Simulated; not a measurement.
# Be2C: varying the input, part 2 of 2

Aim: change settings of a sound input for Be2C at random, sound and unsound, see how each run ends, and step back from each failure until it runs.

DFT PBE, scalar-relativistic, plane waves, PAW for the reference; the trials change it, as their inputs show. Earlier steps stand in the parts before.

These settings were drawn at random to show what each does; none of the numbers is a converged property of the crystal.

The input of step 2, to which the differences refer:

```yaml
crystal:
  lattice:
    - [0.0, 2.1622559729, 2.1622559729]
    - [2.1622559729, 0.0, 2.1622559729]
    - [2.1622559729, 2.1622559729, 0.0]
  atoms:
    - { symbol: Be, position: [0.75, 0.75, 0.75] }
    - { symbol: Be, position: [0.25, 0.25, 0.25] }
    - { symbol: C, position: [0.0, 0.0, 0.0] }
basis:
  ecutwfc: 420
kpoints:
  mp_grid: { grid: [10, 10, 10] }
hamiltonian:
  xc: pbe
scf:
  occupations: { method: gaussian, width: 0.1 }
output:
  forces: true
  stress: true
  eigenvalues: true
```

## Step 7: Trial 4, with the wavefunction cutoff set back

File input.yaml:

```yaml
crystal:
  lattice:
    - [0.0, 2.1622559729, 2.1622559729]
    - [2.1622559729, 0.0, 2.1622559729]
    - [2.1622559729, 2.1622559729, 0.0]
  atoms:
    - { symbol: Be, position: [0.75, 0.75, 0.75] }
    - { symbol: Be, position: [0.25, 0.25, 0.25] }
    - { symbol: C, position: [0.0, 0.0, 0.0] }
basis:
  ecutrho_ratio: 2
  xc_grid: 4
kpoints:
  mp_grid: { grid: [10, 10, 10] }
hamiltonian:
  xc: pbe
  pseudopotentials: { kind: nc }
scf:
  occupations: { method: fixed }
  max_iter: 97
output:
  forces: true
  stress: true
  eigenvalues: true
  optics: { e_range: [0, 10], sigma: 0.2 }
```

The run is started by

```console
$ dft run input.yaml --threads 1 --pin off --max-ram 1331MiB --backend cpu --events-out ev --progress --plain --runs-dir out
```

Standard output (excerpt; [...] marks lines left out):

```text
Warning: basis.ecutrho_ratio = 2 (ecutrho = 3600 eV) is below the records' recommended 7200 eV
settings of this run that can trade accuracy for cost: basis.ecutrho_ratio < 4. Do not mix this run's numbers with those of runs without the same settings; the input reference describes each key
Warning: RAYON_NUM_THREADS=1 ignored (pool sized by the plan → 1); use --threads N
[...]
Pseudopotentials: kind: nc
Pseudopotential: Be, nc, valence charge 4, recommended cutoff 1800 eV (normal), Be.nc.paw
Pseudopotential: C, nc, valence charge 4, recommended cutoff 1115.666836 eV (normal), C.nc.paw
Functional definition: PBE
[...]
Crystal: 3 atoms, lattice volume = 20.219 Å³
Basis set: ecut = 1800 eV, 3479 PW (Γ), exchange–correlation on 144×144×144 points (64 copies of the dense FFT grid, shifted against one another)
Bands: 10, of which v1, the nominal top of the filled ones, is band 6 counted from 1 (5 counted from 0)
Symmetry: 48 space group operations
[...]
NSCF: frozen V_eff on 1 k-points
NSCF: frozen V_eff on 1 k-points
SCF converged after 7 iterations
Free energy (F): -947.533461 eV
[...]
E sigma→0 (E₀):  -947.533461 eV
Fermi energy:    10.048073 eV
[...]
--- Forces (eV/Å), atoms counted from 1 ---
  atom   1  Be     0.00000000     0.00000000    -0.00000000
  atom   2  Be     0.00000000    -0.00000000     0.00000000
  atom   3  C     -0.00000000     0.00000000     0.00000000
[...]
--- Stress (GPa, compression-positive) ---
        0.863598      -0.000000      -0.000000
        0.000000       0.863598      -0.000000
        0.000000      -0.000000       0.863598
  P = ⅓ Tr σ = 0.8636 GPa (8.636 kbar)
--- Band table (eV; the first three rows and the last of 47) ---
  k-point 0: bands = ["-89.4824", "-89.4456", "-5.0085", "10.0481", "10.0481", "10.0481", "14.1927", "14.1927", "14.1927", "16.8426"]
[...]
settings of this run that can trade accuracy for cost: basis.ecutrho_ratio < 4. Do not mix this run's numbers with those of runs without the same settings; the input reference describes each key
```

Wall time 38 s (1 thread of an x86-64 CPU, shared host); peak memory 0.58 GiB.

The run converges in 7 SCF iterations on 47 irreducible k-points: pressure 0.86 GPa, gap between the k-points 1.17 eV. It warns that the density cutoff lies under the recommended one.

## Step 8: Trial 5

input.yaml: that of step 2 with these lines changed.

```diff
@@ -9,4 +9,5 @@
     - { symbol: C, position: [0.0, 0.0, 0.0] }
+  symmetry: { detect: false }
 basis:
-  ecutwfc: 420
+  ecutwfc: "12 Ha"
 kpoints:
@@ -17,2 +18,4 @@
   occupations: { method: gaussian, width: 0.1 }
+  mixing: { algorithm: linear }
+  max_iter: 96
 output:
```

The run is started by

```console
$ dft run input.yaml --threads 1 --pin off --max-ram 1331MiB --backend cpu --events-out ev --progress --plain --runs-dir out
```

Standard output:

```text
Error: YAML parse error: error: line 19 column 24: unknown variant `linear`, expected one of auto, anderson, broyden, msr1
  --> <input>:19:24
   |
17 | scf:
18 |   occupations: { method: gaussian, width: 0.1 }
19 |   mixing: { algorithm: linear }
   |                        ^ unknown variant `linear`, expected one of auto, anderson, broyden, msr1
20 |   max_iter: 96
21 | output:
   |
```

It took 0.03 s on 1 thread, shared host; peak memory 0.05 GiB.

The program refuses the input.

## Step 9: Trial 5, with the mixing set back

input.yaml: that of step 8 with these lines changed.

```diff
@@ -18,3 +18,2 @@
   occupations: { method: gaussian, width: 0.1 }
-  mixing: { algorithm: linear }
   max_iter: 96
```

The run is started by

```console
$ dft run input.yaml --threads 1 --pin off --max-ram 1331MiB --backend cpu --events-out ev --progress --plain --runs-dir out
```

Standard output (excerpt; [...] marks lines left out):

```text
Warning: basis.ecutwfc = 326.536634951856 eV is below the records' recommended 420 eV, and the density's cutoff is lower with it unless basis.ecutrho_ratio is high enough to keep the records' density cutoff: compare with a run at a higher cutoff
Warning: RAYON_NUM_THREADS=1 ignored (pool sized by the plan → 1); use --threads N
[...]
Pseudopotentials: kind: paw
Pseudopotential: Be, paw, valence charge 2, recommended cutoff 420 eV (normal), Be.paw
Pseudopotential: C, paw, valence charge 4, recommended cutoff 420 eV (normal), C.paw
Functional definition: PBE
[...]
Crystal: 3 atoms, lattice volume = 20.219 Å³
Basis set: ecut = 326.536634951856 eV, 283 PW (Γ), exchange–correlation on 40×40×40 points (8 copies of the dense FFT grid, shifted against one another)
Bands: 8, of which v1, the nominal top of the filled ones, is band 4 counted from 1 (3 counted from 0)
Symmetry: 1 space group operations
k-points: 504 of 1000 (time reversal used)
[...]
SCF iter   1: F=—  HF=-437.099526 eV  |F-HF|=—  |Δ(HF+E_count)|=         —  Δρ=4.02e-3  dr2=8.19e-4  ethr=1.77e-3  ⟨swp⟩=5.1  Hψ=29464  notcnv=0
[...]
SCF iter   6: F=-437.100411 eV  HF=-437.100411 eV  |F-HF|=1.37e-10  |Δ(HF+E_count)|=   3.03e-9  Δρ=1.10e-6  dr2=2.32e-10  ethr=1.36e-10  ⟨swp⟩=1.3  Hψ=12144  notcnv=0
[...]
SCF converged after 6 iterations
Free energy (F): -437.100411 eV
[...]
E sigma→0 (E₀):  -437.100411 eV
Fermi energy:    10.210877 eV
[...]
--- Forces (eV/Å), atoms counted from 1 ---
  atom   1  Be    -0.00000021    -0.00000006    -0.00000010
  atom   2  Be     0.00000018     0.00000006     0.00000006
  atom   3  C      0.00000008     0.00000001     0.00000010
[...]
--- Stress (GPa, compression-positive) ---
        0.880306       0.000001       0.000001
        0.000001       0.880306       0.000003
        0.000001       0.000003       0.880306
  P = ⅓ Tr σ = 0.8803 GPa (8.803 kbar)
--- Band table (eV; the first three rows and the last of 504) ---
  k-point 0: bands = ["-5.4397", "9.6289", "9.6289", "9.6289", "13.7707", "13.7707", "13.7707", "16.3906"]
[...]
```

Wall time 12 s (1 thread of an x86-64 CPU, shared host); peak memory 0.38 GiB.

The run converges in 6 SCF iterations on 504 irreducible k-points: energy 23.9 meV per atom above the reference, pressure 0.88 GPa, gap between the k-points 1.16 eV. It warns that the cutoff lies under the recommended one.

## Step 10: Trial 6

File input.yaml:

```yaml
crystal:
  lattice:
    - [0.0, 2.1622559729, 2.1622559729]
    - [2.1622559729, 0.0, 2.1622559729]
    - [2.1622559729, 2.1622559729, 0.0]
  atoms:
    - { symbol: Be, position: [0.75, 0.75, 0.75], spin: -0.1 }
    - { symbol: Be, position: [0.25, 0.25, 0.25] }
    - { symbol: C, position: [0.0, 0.0, 0.0] }
basis:
  ecutwfc: 300
  ecutrho_ratio: 6
kpoints:
  mp_grid: { grid: [4, 4, 4] }
hamiltonian:
  xc: hse03
scf:
  occupations: { method: fixed }
  lower_state_search: "off"
  mixing: { algorithm: anderson, q_tf: 0.41 }
  initial_density: { chi_scale: 0, normalization: atom }
  eigensolver: { real_solve: false }
  max_iter: 80
output:
  forces: true
  stress: true
  eigenvalues: true
  populations: true
magnetization:
  spin_polarized: true
```

The run is started by

```console
$ dft run input.yaml --threads 1 --pin off --max-ram 1331MiB --backend cpu --events-out ev --progress --plain --runs-dir out
```

Standard output:

```text
Error: YAML parse error: error: line 16 column 7: hamiltonian.xc: unknown variant `hse03`, expected one of `lda`, `lda-pw`, `pw92`, `pbe`, `pbesol`, `rpbe`, `revpbe`, `blyp`, `pbe0`, `revpbe0`, `b3lyp`, `b3lyp5`, `hse06`, `wpbeh`, `hiss`, `lc_wpbe`, `cam_b3lyp`, `hf`, `r2scan`, `r2scanh`, `r2scan0`, `r2scan50`
  --> <input>:16:7
   |
14 |   mp_grid: { grid: [4, 4, 4] }
15 | hamiltonian:
16 |   xc: hse03
   |       ^ hamiltonian.xc: unknown variant `hse03`, expected one of `lda`, `lda-pw`, `pw92`, `pbe`, `pbesol`, `rpbe`, `revpbe`, `blyp`, `pbe0`, `revpbe0`, `b3lyp`, `b3lyp5`, `hse06`, `wpbeh`, `hiss`, `lc_wpbe`, `cam_b3lyp`, `hf`, `r2scan`, `r2scanh`, `r2scan0`, `r2scan50`
17 | scf:
18 |   occupations: { method: fixed }
   |
```

It took 0.03 s on 1 thread, shared host; peak memory 0.05 GiB.

The program refuses the input.

## Step 11: Trial 6, with the functional set back

input.yaml: that of step 10 with these lines changed.

```diff
@@ -15,3 +15,3 @@
 hamiltonian:
-  xc: hse03
+  xc: pbe
 scf:
```

The run is started by

```console
$ dft run input.yaml --threads 1 --pin off --max-ram 1331MiB --backend cpu --events-out ev --progress --plain --runs-dir out
```

Standard output:

```text
Error: inconsistent input (scf.occupations.method, magnetization): a σ = 0 step fill (method: fixed, or a smearing width below the step floor) with no hard lock on the total moment puts the same N_el/2 bands in each spin channel, which gives a total moment of zero, but the starting moments sum to -0.1000 μB; make the starting moments (crystal.atoms[].spin / magnetization.per_species / magnetization.initial_magnetization) sum to zero, or set magnetization.spin_locking.lock_magnetization: hard with an even integer magnetization.initial_magnetization, or use a smearing method with a finite width, such as fermi_dirac
```

Run time: 0.14 s. Hardware: 1 thread, shared host; peak memory 0.07 GiB.

The program refuses the input.

## Step 12: Trial 6, with the occupations set back

input.yaml: that of step 11 with these lines changed.

```diff
@@ -17,3 +17,3 @@
 scf:
-  occupations: { method: fixed }
+  occupations: { method: gaussian, width: 0.1 }
   lower_state_search: "off"
```

The run is started by

```console
$ dft run input.yaml --threads 1 --pin off --max-ram 1331MiB --backend cpu --events-out ev --progress --plain --runs-dir out
```

Standard output (excerpt; [...] marks lines left out):

```text
Warning: basis.ecutwfc = 300 eV is below the records' recommended 420 eV, and the density's cutoff is lower with it unless basis.ecutrho_ratio is high enough to keep the records' density cutoff: compare with a run at a higher cutoff
Warning: RAYON_NUM_THREADS=1 ignored (pool sized by the plan → 1); use --threads N
[...]
Pseudopotentials: kind: paw
Pseudopotential: Be, paw, valence charge 2, recommended cutoff 420 eV (normal), Be.paw
Pseudopotential: C, paw, valence charge 4, recommended cutoff 420 eV (normal), C.paw
Functional definition: PBE
[...]
Crystal: 3 atoms, lattice volume = 20.219 Å³
Basis set: ecut = 300 eV, 259 PW (Γ), exchange–correlation on 48×48×48 points (8 copies of the dense FFT grid, shifted against one another)
Bands: 9, of which v1, the nominal top of the filled ones, is band 4 counted from 1 (3 counted from 0)
Symmetry: 24 space group operations
Space group: F-43m (ITA 216), of the structure as read, at distance tolerance 2.7e-5 Å
Magnetic group: BNS 216.74 (UNI 1576), of the structure as read, at distance tolerance 2.7e-5 Å
k-points: 8 of 64 (time reversal used)
[...]
Starting moments: Σ|m| = 0.1 μB on 1 of 3 sites
[...]
WARN: the starting moments were not kept: the SCF closed with an absolute magnetisation of 1.9e-6 μB, where they sum to 0.1 μB in size (1 site). That is at most 0.1 of that sum. Measured as dr2_m measures the in/out step, that magnetisation stands 6.7e-13 eV from none, at or under the [...]
SCF converged after 13 iterations
Magnetization: 0.0000 μB (4.0000 up, 4.0000 down)
Absolute magnetization: 0.0000 μB (∫|ρ↑−ρ↓|, with the PAW one-centre terms)
Spin contamination: 0.0000 ħ² per cell (⟨S²⟩ above its minimum at these occupations)
Per-site moments (μB) at R_I (Å): [(3.911502351678819e-7, 0.7724345483316152), (-4.5463558363804246e-7, 0.7724345483316153), (9.261287310789941e-8, 0.7724345483316152)]
Free energy (F): -436.929940 eV
[...]
E sigma→0 (E₀):  -436.929940 eV
Fermi energy:    10.228826 eV
[...]
--- Forces (eV/Å), atoms counted from 1 ---
  atom   1  Be     0.00000000    -0.00000000    -0.00000000
  atom   2  Be    -0.00000000     0.00000000    -0.00000000
  atom   3  C     -0.00000000    -0.00000000     0.00000000
[...]
--- Stress (GPa, compression-positive) ---
        0.311514      -0.000000      -0.000000
       -0.000000       0.311514       0.000000
       -0.000000       0.000000       0.311514
  P = ⅓ Tr σ = 0.3115 GPa (3.115 kbar)
--- Band table (eV; the first three rows and the last of 16) ---
  k-point 0 ↑: bands = ["-5.4269", "9.6585", "9.6585", "9.6585", "13.7715", "13.7715", "13.7715", "16.4003", "22.8333"]
[...]
--- Löwdin populations: 3 sites ---
  site symbol       q [e]    m [muB]
     0     Be      0.5451     0.0000
     1     Be      0.5451    -0.0000
     2      C      6.3122     0.0000
  spilling = 0.074695 (of n_electrons = 8.000000)
```

It took 2 s on 1 thread of an x86-64 CPU, shared host; peak memory 0.26 GiB.

The run converges in 13 SCF iterations on 8 irreducible k-points: energy 80.8 meV per atom above the reference, pressure 0.31 GPa, gap between the k-points 1.14 eV, cell moment 0.00 μB. It warns that the cutoff lies under the recommended one; that the starting moments were lost; that the state wasn't tested for a lower one.

## Step 13: Summary of the trials

The summary covers parts 1 to 2.

```
trial                                                                                                                             keys drawn  first outcome                         set back  last run, energy against the reference (per atom)  its CPU time
    1                                                                               the wavefunction cutoff, the SCF limits, the occupations      converged                             none                                            475 meV         1.2 s
    2                                           the SCF limits, the k-points, the occupations, the spin settings, the grid and accuracy keys      converged                             none                                          -8.85 meV         3.3 s
    3                                                              the wavefunction cutoff, the k-points, the density cutoff, the functional      converged                             none                                                n/a           1 s
    4                     the wavefunction cutoff, the occupations, the potentials, the density cutoff, the task, the grid and accuracy keys        refused          the wavefunction cutoff                                                n/a          38 s
    5                                                                                 the wavefunction cutoff, the mixing, the symmetry keys        refused                       the mixing                                           23.9 meV          12 s
    6  the wavefunction cutoff, the k-points, the mixing, the occupations, the density cutoff, the solver, the spin settings, the functional        refused  the functional, the occupations                                           80.8 meV         1.8 s
```

Of the 6 drawn inputs in this table 3 converged at once. Energies (at zero smearing) are compared only where functional, U, dispersion, potentials, charge, fields and number of atoms are the reference's. Settings here are deliberately varied, not converged.
